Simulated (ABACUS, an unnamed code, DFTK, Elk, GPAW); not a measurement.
**ScF3: energy against volume and a worked fit**

The structure is cubic, space group Pm-3m (No. 221). Conventional cell: a = 4.012 Å, b = 4.012 Å, c = 4.012 Å, α = 90.00°, β = 90.00°, γ = 90.00°. Sc (site symmetry m-3m) has 6 F at 2.01 Å as nearest neighbours. F (site symmetry 4/mmm) is surrounded by 2 Sc at 2.01 Å.

The cell was scaled at fixed shape and fractions and run with DFTK, PseudoDojo SR PBEsol 0.4.1 standard (PBEsol), cutoff 1143 eV; PBEsol, k mesh 7 × 7 × 7 on the cell of 4 atoms, fermi-dirac occupations of 0.05 eV, no spin polarisation, no spin-orbit coupling. Energies are those that the program minimises, any entropy of the smearing included.

```csv
V (Å³/atom),energy over the lowest row (meV/atom)
15.1809,21.931
15.5039,9.874
15.8269,2.734
16.1499,0.000
16.4729,1.235
16.7959,?
17.1189,14.002
```

Task: Fit the third-order Birch-Murnaghan form, give V0, B0 and B′, and predict the energy left open.

Result: With y = (V0/V)^(2/3), E = E0 + (9 V0 B0/16) [(y - 1)³ B′ + (y - 1)² (6 - 4y)]. Least squares through the rows shown give V0 = 16.2058 Å³/atom, E0 = -0.056 meV, B0 = 96.64 GPa (1 eV/Å³ = 160.218 GPa) and B′ = 4.40, with a largest miss of 0.003 meV. At V = 16.7959 the form with these constants gives 6.020 meV; the run gave 6.022 meV an atom. Other set-ups at this level, from all their volumes (Å³/atom, GPa): ABACUS, PseudoDojo NC SR 0.4.1 PBEsol standard, plane waves: V0 16.206, B0 96.58; Elk, all-electron APW+lo, large basis: V0 16.246, B0 96.27; GPAW, PAW data sets generated for this functional: V0 16.311, B0 96.64; the unnamed code, all-electron LAPW, scalar-relativistic: V0 16.246, B0 96.33. Measured volume: 16.14 Å³/atom (arxiv:1612.02755), so the fit lies +0.4 % from it. The runs are for a static lattice.

Wall times with 4 atoms in the input: PBEsol equation of state in the unnamed code, 92 s on 2 threads. Time covers all that its run computed. The hosts were shared with other jobs. The unnamed code was a development build.
